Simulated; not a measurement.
# Checking a converged run of MnPtF6

The cell (8 atoms) is MnPtF6 in the coordinates of a database entry, unrelaxed (space group R-3). Forces or pressure are large there, so the entry is far from the computed equilibrium and may be faulty or of a sample under other conditions, or the chosen U doesn't suit it. Source: COD entry 1536610; the sample's temperature and pressure aren't taken into account, and it need not be the stable phase.

Level of theory: development build ahead of 0.2.0, DFT, PBE+U, PAW, plane waves, scalar-relativistic.

```yaml
crystal:
  lattice:
    - [2.54500015, 1.46935652, 4.74333]
    - [-2.54500015, 1.46935652, 4.74333]
    - [0.0, -2.93871304, 4.74333]
  atoms:
    - { symbol: F, position: [0.351, 0.761, 0.128] }
    - { symbol: F, position: [0.761, 0.128, 0.351] }
    - { symbol: F, position: [0.128, 0.351, 0.761] }
    - { symbol: F, position: [0.649, 0.239, 0.872] }
    - { symbol: F, position: [0.239, 0.872, 0.649] }
    - { symbol: F, position: [0.872, 0.649, 0.239] }
    - { symbol: Pt, position: [0.0, 0.0, 0.0] }
    - { symbol: Mn, position: [0.5, 0.5, 0.5], spin: 4.5 }
  symmetry: { detect: false, time_reversal: true }
magnetization:
  spin_polarized: true
hamiltonian:
  xc: pbe
  pseudopotentials: { kind: paw }
  hubbard: { sites: [{ species: Mn, l: d, u_eff: 3.9 }] }
basis:
  ecutwfc: 420
kpoints:
  mp_grid: { grid: [5, 5, 5] }
scf:
  occupations: { method: gaussian, width: 0.02 }
  lower_state_search: "off"
output:
  forces: true
  stress: true
```

Time: 46 s on 2 threads of Arm Neoverse V2, on a shared host, peak memory 0.79 GiB.

The end of the output:

```
SCF converged after 13 iterations
Magnetization: 5.0000 μB (40.0000 up, 35.0000 down)
Absolute magnetization: 5.0142 μB (∫|ρ↑−ρ↓|, with the PAW one-centre terms)
Spin contamination: 0.0067 ħ² per cell (⟨S²⟩ above its minimum at these occupations)
Per-site moments (μB) at R_I (Å): [(0.0222, 0.7821), (0.0222, 0.7821), (0.0222, 0.7821), (0.0222, 0.7821), (0.0222, 0.7821), (0.0222, 0.7821), (0.0705, 0.7821), (4.1322, 0.8445)]
Free energy (F): -21268.446958 eV
Harris-Foulkes:  -21268.446958 eV  (|F-HF|=9.50e-9)
Internal energy: -21268.446958 eV  (E = F + TS)
E sigma→0 (E₀):  -21268.446958 eV
Fermi energy:    6.241137 eV
--- Forces (eV/Å), atoms counted from 1 ---
  atom   1  F      1.08069471     0.26605858     0.62378825
  atom   2  F     -0.30993401    -1.06893866     0.62378847
  atom   3  F     -0.77076086     0.80287986     0.62378829
  atom   4  F     -1.08069471    -0.26605853    -0.62378826
  atom   5  F      0.30993404     1.06893867    -0.62378849
  atom   6  F      0.77076085    -0.80287984    -0.62378829
  atom   7  Pt    -0.00000002    -0.00000000    -0.00000002
  atom   8  Mn    -0.00000003    -0.00000017     0.00000011
--- Stress (GPa, compression-positive) ---
       15.157832       0.000000      -0.000001
        0.000001      15.157832      -0.000001
       -0.000001      -0.000001      14.847136
  P = ⅓ Tr σ = 15.0543 GPa (150.543 kbar)
```

A static U favours moments and orbital order; the result depends on U and need not be the measured state. With one magnetic atom in the cell its copies can only be parallel; orders in a larger cell may lie lower.

Site moments are taken inside atomic spheres and don't add up to the total.

Eigenvalues of the Hubbard occupation matrices: Mn8 up 0.97 0.97 1.00 1.00 1.00, down 0.03 0.03 0.03 0.07 0.07.

**Question.** Would you trust this as the ground state? If a lower solution is known, describe it.

**Answer.** No lower state turned up: it is the lowest of 3 states reached by 12 converged runs, and the next lies 301 meV/atom higher (spin-polarised, site moments Mn8 0.90 μB, total 1.00 μB per cell, a gap of 2.18 eV on the k-mesh). That doesn't prove a ground state. Orders that need a larger cell or non-collinear spins weren't tried.
